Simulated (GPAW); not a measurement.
# Si (I4_1/amd) in GPAW: band structure with LDA

Aim: the band structure of Si with LDA.

Everything below comes from runs of GPAW 26.7.0. Logs are shortened: lines on timing, memory, paths and dates and some standing lists are left out, and cuts for length are marked. The log counts tension as positive stress, the text compression.

### 1 Starting point

It takes space group I4_1/amd (No. 141, tetragonal). The conventional cell has a = 4.743 Å, b = 4.743 Å, c = 2.659 Å, α = 90.00°, β = 90.00°, γ = 90.00°. Si (site symmetry -4m2) is surrounded by 6 Si at 2.46 to 2.66 Å.

This isn't the form of Si at room conditions, which is diamond.

### 2 Band structure, LDA

Contents of run.py:

```python
from ase.dft.bandgap import bandgap
from ase.io import read, write
from ase.units import GPa
from gpaw import GPAW, PW

atoms = read('POSCAR')

calc = GPAW(mode=PW(600),
            xc='LDA',
            kpts={'size': (11, 11, 11), 'gamma': True},
            occupations={'name': 'methfessel-paxton', 'order': 0, 'width': 0.1},
            nbands=11,
            convergence={'density': 1e-05, 'energy': 1e-05},
            maxiter=150,
            txt='gpaw.txt')
atoms.calc = calc
energy = atoms.get_potential_energy()
forces = atoms.get_forces()
stress = atoms.get_stress()
calc.write('gs.gpw')
write('result.traj', atoms)
print(f'Energy: {energy:.6f} eV')
print('Forces (eV/A):')
print(forces.round(4))
print('Stress (GPa):', (stress / GPa).round(3))
print('Fermi level:', round(calc.get_fermi_level(), 4), 'eV')
print(f'Gap: {bandgap(calc)[0]:.4f} eV, direct: {bandgap(calc, direct=True)[0]:.4f} eV')

path = atoms.cell.bandpath('GXMGZPNZ1M,XP', npoints=60, eps=1e-4)
bs_calc = calc.fixed_density(kpts=path, symmetry='off', nbands=19,
                             convergence={'bands': 'CBM+6.0', 'eigenstates': 1e-6}, txt='bands.txt')
bs = bs_calc.band_structure()
bs.write('bs.json')
print(f'Gap on the path: {bandgap(bs_calc)[0]:.4f} eV')
```

Contents of POSCAR:

```
Si
1.0
   -2.3713723045      2.3713723045      1.3292653899
    2.3713723045     -2.3713723045      1.3292653899
    2.3713723045      2.3713723045     -1.3292653899
Si
2
Direct
    0.5000000000      0.5000000000      0.0000000000
    0.2500000000      0.7500000000      0.5000000000
```

Potentials or basis: the program's PAW data sets (release 1.2.1) made for this functional, pw.

Started as:

```console
$ OMP_NUM_THREADS=1 python run.py
```

gpaw.txt:

```text
__  _  _
 | _ |_)|_||  |
 |__||  | ||/\| - 26.7.0

Input parameters:
  mode=PW(ecut=600.0),
  convergence={'density': 1e-05, 'energy': 1e-05},
  kpts=MonkhorstPack(size=(11, 11, 11), gamma=True),
  maxiter=150,
  nbands=11,
  occupations=Occupations(name='methfessel-paxton', order=0, width=0.1),
  xc=XC(name='LDA')

Diagonalizing LCAO Hamiltonian
Converting LCAO to pw mode

       Si    Si

Atoms  # Å, Bohr magnetons
|   | symbol |        x |        y |        z |    initial magnetic moments |
|---|--------|----------|----------|----------|-----------------------------|
| 0 |     Si | 0.000000 | 0.000000 | 1.329265 | ( 0.0000,  0.0000,  0.0000) |
| 1 |     Si | 2.371372 | 0.000000 | 0.664633 | ( 0.0000,  0.0000,  0.0000) |

Unit cell  # Å
| periodic |         x |         y |         z |  lengths |     angles |
|----------|-----------|-----------|-----------|----------|------------|
|      yes | -2.371372 |  2.371372 |  1.329265 | 3.607459 |  97.803451 |
|      yes |  2.371372 | -2.371372 |  1.329265 | 3.607459 |  97.803451 |
|      yes |  2.371372 |  2.371372 | -1.329265 | 3.607459 | 136.756567 |

Number of symmetries: 8
Symmetry operations  # r_c * U_cc + t_c -> r_c
|   | kind |            matrix            |
|---|------|------------------------------|
| 0 |  σ   |  1, 1, 1,  0, 0,-1,  0,-1, 0 |
| 1 |  E   |  1, 0, 0,  0, 1, 0,  0, 0, 1 |
| 2 |  C2  |  0, 1, 0,  1, 0, 0, -1,-1,-1 |
| 3 |  S4  |  0, 0, 1, -1,-1,-1,  0, 1, 0 |
| 4 |  σ   |  0, 0,-1,  1, 1, 1, -1, 0, 0 |
| 5 |  C2  |  0,-1, 0, -1, 0, 0,  0, 0,-1 |
| 6 |  C2  | -1, 0, 0,  0,-1, 0,  1, 1, 1 |
| 7 |  S4  | -1,-1,-1,  0, 0, 1,  1, 0, 0 |

BZ-sampling:
  Number of BZ points: 1331
  Number of IBZ points: 126

  Monkhorst-Pack size: [11, 11, 11]
  Monkhorst-Pack shift: [0, 0, 0]

K-points  # in reciprocal-cell coordinates
|     |                                coordinates |     weight |
|-----|--------------------------------------------|------------|
|   0 | (  0.00000000,   0.00000000,   0.00000000) | 0.00075131 |
|   1 | (  0.09090909,  -0.09090909,   0.00000000) | 0.00300526 |
|   2 | (  0.09090909,  -0.09090909,   0.09090909) | 0.00300526 |
|   3 | (  0.09090909,   0.00000000,   0.00000000) | 0.00601052 |
|   4 | (  0.09090909,   0.09090909,  -0.09090909) | 0.00150263 |
|   5 | (  0.18181818,  -0.18181818,   0.00000000) | 0.00300526 |
|   6 | (  0.18181818,  -0.18181818,   0.09090909) | 0.00601052 |
|   7 | (  0.18181818,  -0.18181818,   0.18181818) | 0.00300526 |
|   8 | (  0.18181818,  -0.09090909,   0.00000000) | 0.01202104 |
|   9 | (  0.18181818,  -0.09090909,   0.09090909) | 0.00601052 |
| ... |                                            |            |
| 125 | (  0.45454545,   0.45454545,   0.45454545) | 0.00601052 |

Plane wave coefficients: 1010
Cutoff: 600.0 eV

Spin-components: 1 (collinear spins)
Bands:           11
Projectors:      10
Spin-degeneracy: 2
Datatype:        complex128

Parallelization:
  kpt:    1
  domain: 1
  band:   1

Density:
  Valence electrons: 8.0
  Components: 1
  Grid points: [21 21 21]
  Charge: 0.0  # |e|

Potential:
  Grid points: [21 21 21]

species:
  Si:
    name:    Silicon
    Z:       14.0
    valence: 4
    core:    10
    charge:  0.0  # [|e|]
    compensation charges:
      type: gauss
      rc: 0.33  # [Å]
      lmax: 2
    cutoffs:
      filter: 1.86  # [Å]
      core: 2.06  # [Å]
    projectors
    | kind |    occ | energy [eV] | rcut [Å] |
    |------|--------|-------------|----------|
    |   3s |  2.000 |     -10.878 |    1.058 |
    |   3p |  2.000 |      -4.162 |    1.058 |
    |    s |        |      16.334 |    1.058 |
    |    p |        |      23.049 |    1.058 |
    |    d |        |       0.000 |    1.058 |

    Using partial waves for Si as LCAO basis

Reference energy: -15717.426366  # eV

eigensolver:
  PPCG
  Converge bands: occupied
  niter=2

density mixing:
  MSR1-Mixer
  Pratt-step length: 0.05
  Maximum mixing coefficient: 0.75
  Old densities: 10
  SVD Regularization: 0.005
  Good broyden scale: 1.0
  Trust region scale: 1.0
  Backstep threshold: 4.0
  History deletion threshold: 6.0
  Fourier metric: weight=20.0, sigma=0.015

occupation numbers:
  Methfessel-Paxton:
    width: 0.1000  # eV
    order: 0

poisson solver:
  ecut: 4800.0  # eV

xc functional:
  name: None

convergence criteria:
- Maximum integral of absolute [dens]ity change: 1e-05 electrons / valence electron
- Maximum [total energy] change in last 3 cyles: 1e-05 eV / valence electron
- Maximum integral of absolute [eigenst]ate change: 4e-08 eV^2 / valence electron
maximum number of iterations: 150

SCF iterations
|iter     | |      energy | eigst |  dens |
|---------|-|-------------|-------|-------|
|iter:   1| |  -11.431788 | -0.12 |       |
|iter:   2| |  -11.434988 | -3.08 | -1.08 |
|iter:   3| |  -11.446593 | -3.25 | -1.10 |
|iter:   4| |  -11.448323 | -4.01 | -1.60 |
|iter:   5| |  -11.448297 | -6.16 | -2.76 |
|iter:   6| |  -11.448297c| -8.33c| -3.75 |
|iter:   7| |  -11.448297c| -7.55c| -4.17 |
|iter:   8| |  -11.448297c| -8.73c| -5.75c|

Converged in 8 steps
Energy contributions relative to reference atoms: (reference = -15717.426366)

Energy contributions:
  Kinetic:          13.087823
  Coulomb:          -9.758225
  Zero:             -0.032559
  External:          0.000000
  Xc:              -14.743290
  Entropy:          -0.004093
  Spinorbit:         0.000000
  ----------------------------
  Free energy:     -11.450344
  Extrapolated:    -11.448297

dipole moment: (-0.880659, -9.478941, 2.903517)  # |e|*Ang

Fermi level: 8.515
Eigenvalues  # (at kpt = [0.000, 0.000, 0.000])
| band index |      eig [eV] | occ [0-2] |
|------------|---------------|-----------|
|          0 |        -5.360 |     2.000 |
|          1 |         6.085 |     2.000 |
|          2 |         6.085 |     2.000 |
|          3 |         6.716 |     2.000 |
|          4 |        10.102 |     0.000 |
|          5 |        16.018 |     0.000 |
|          6 |        17.512 |     0.000 |
|          7 |        17.560 |     0.000 |
|          8 |        17.560 |     0.000 |
|          9 |        18.792 |     0.000 |
|         10 |        19.138 |     0.000 |

No gap
No difference between direct/indirect transitions

Forces  # eV/Ang
|       x |       y |        z |
|---------|---------|----------|
| 0.00000 | 0.00000 | -0.00000 |  # Si   0
| 0.00000 | 0.00000 | -0.00000 |  # Si   1

Stress tensor  # eV/Ang^3
|         x |         y |         z |
|-----------|-----------|-----------|
| -0.000029 |  0.000000 |  0.000000 |
|  0.000000 | -0.000029 | -0.000000 |
|  0.000000 | -0.000000 |  0.007591 |

# Writing to gs.gpw (mode='')
```

It took 36 s on 1 thread of Arm Neoverse V1, shared host; peak memory 0.21 GiB.

What came out:

```yaml
Free_energy: -11.4503 eV
Pressure: -0.4 GPa
Band_gap_along_the_path: none (metal or under the smearing width)
```

Stress tensor (GPa, compression positive):
```
 0.00  0.00  0.00
 0.00  0.00  0.00
 0.00  0.00 -1.22
```

Levels at the corners of the path, in eV from the Fermi level:
| point | band 1 | band 2 | band 3 | band 4 | band 5 | band 6 | band 7 | band 8 | band 9 |
| --- | --- | --- | --- | --- | --- | --- | --- | --- | --- |
| Γ | -13.88 | -2.43 | -2.43 | -1.80 | 1.59 | 7.50 | 9.00 | 9.05 | 9.05 |
| X | -10.72 | -10.72 | 0.41 | 0.41 | 2.74 | 2.74 | 8.07 | 8.07 | 9.34 |
| M | -8.26 | -8.26 | -6.84 | -6.84 | 5.49 | 5.49 | 13.13 | 13.13 | 13.97 |
| Γ | -13.88 | -2.43 | -2.43 | -1.80 | 1.59 | 7.50 | 9.00 | 9.05 | 9.05 |
| Z | -6.42 | -5.89 | -4.65 | -4.63 | -4.63 | 6.10 | 6.32 | 6.32 | 10.05 |
| P | -6.34 | -6.34 | -5.18 | -5.18 | 4.20 | 4.20 | 6.17 | 6.17 | 7.10 |
| N | -7.76 | -6.88 | -2.10 | -1.83 | -1.53 | 1.07 | 4.55 | 5.51 | 9.20 |
| Z1 | -6.42 | -5.89 | -4.65 | -4.63 | -4.63 | 6.10 | 6.32 | 6.32 | 10.05 |
| M | -8.26 | -8.26 | -6.84 | -6.84 | 5.49 | 5.49 | 13.13 | 13.13 | 13.97 |
| X | -10.72 | -10.72 | 0.41 | 0.41 | 2.74 | 2.74 | 8.07 | 8.07 | 9.34 |
| P | -6.34 | -6.34 | -5.18 | -5.18 | 4.20 | 4.20 | 6.17 | 6.17 | 7.10 |
